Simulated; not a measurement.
Input and command of a calculation (plane waves; scalar-relativistic PAW potentials unless the input names others):

```yaml
crystal:
  lattice:
    - [0.0, 3.034131811, 3.034131811]
    - [3.034131811, 0.0, 3.034131811]
    - [3.034131811, 3.034131811, 0.0]
  atoms:
    - { symbol: Ba, position: [0.0, 0.0, 0.0] }
    - { symbol: F, position: [0.25, 0.25, 0.25] }
    - { symbol: F, position: [0.75, 0.75, 0.75] }
basis:
  ecutwfc: 500
kpoints:
  mp_grid: { grid: [6, 6, 6] }
hamiltonian:
  xc: r2scan
scf:
  occupations: { method: gaussian, width: 0.02 }
  NELM: 400
  max_iter: 100
output:
  forces: true
  eigenvalues: true
  stress: true
```

```bash
dft run input.yaml --threads 1 --pin off --max-ram 2560MiB --backend cpu --events-out ev --progress --plain --runs-dir out
```

Problem. What is wrong with this input?

Solution. The program refuses it, because of a keyword of another program (scf.NELM: not typed → 400). Without that key it is accepted.

Abridged log:
```
Error: YAML parse error: error: line 18 column 3: unknown field `NELM`, expected one of max_iter, algorithm, n_extra_bands, self_checks, convergence, lower_state_search, omitted_lower_state_checks, lower_solution_reach, mixing, occupations, eigensolver, initial_density, exx
  --> <input>:18:3
   |
16 | scf:
17 |   occupations: { method: gaussian, width: 0.02 }
18 |   NELM: 400
   |   ^ unknown field `NELM`, expected one of max_iter, algorithm, n_extra_bands, self_checks, convergence, lower_state_search, omitted_lower_state_checks, lower_solution_reach, mixing, occupations, eigensolver, initial_density, exx
19 |   max_iter: 100
20 | output:
   |
```